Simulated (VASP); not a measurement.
A run of VASP 6.6.1 is set up as follows.

Contents of INCAR:

```
SYSTEM = GaAs
  PREC = Accurate
  ENCUT = 520
  EDIFF = 1E-7
  ISMEAR = 0
  SIGMA = 0.028999999999999998
  LREAL = .False.
  LASPH = .True.
  NELM = 80
  ALGO = Normal
  ISIF = 2
  LWAVE = .False.
  LCHARG = .True.
  GGA = PE
  LELF = .True.
  LVHAR = .True.
  NBANDS = 26
```

Contents of KPOINTS:

```
regular mesh
0
Gamma
  8 8 4
  0 0 0
```

POSCAR

```
GaAs
1.0
    3.9935904432      0.0000000000      0.0000000000
   -1.9967952216      3.4585507761      0.0000000000
    0.0000000000      0.0000000000      6.5861091900
As Ga
2 2
Direct
    0.6666666667      0.3333333333      0.8740159000
    0.3333333333      0.6666666667      0.3740159000
    0.6666666667      0.3333333333      0.4999841000
    0.3333333333      0.6666666667      0.9999841000
```

Potentials or basis: VASP PAW PBE potentials, release 64 (As, Ga_d).

Run with:

```console
$ cat potpaw_PBE.64/As/POTCAR potpaw_PBE.64/Ga_d/POTCAR > POTCAR
$ mpirun -np 1 vasp_std > vasp.out
```

Task: Predict the pressure.

Result: 2.9 GPa.

Task: Estimate the band gap on the k mesh.

Result: 0.47 eV, direct.

Task: Estimate the largest force.

Result: 0.015 eV/Å.

Forces on the atoms (eV/Å):
```
As   0.000  0.000 -0.015
As   0.000  0.000 -0.015
Ga   0.000  0.000  0.015
Ga   0.000  0.000  0.015
```

A k mesh can miss the band edges. PBE gaps usually lie below the measured ones, often by a third to a half.

Timing: the PBE single point behind this (4 atoms in its input) took 2.2 min of wall time on one MPI rank of AMD EPYC 7R43 (Zen 3). The host was shared with other jobs.
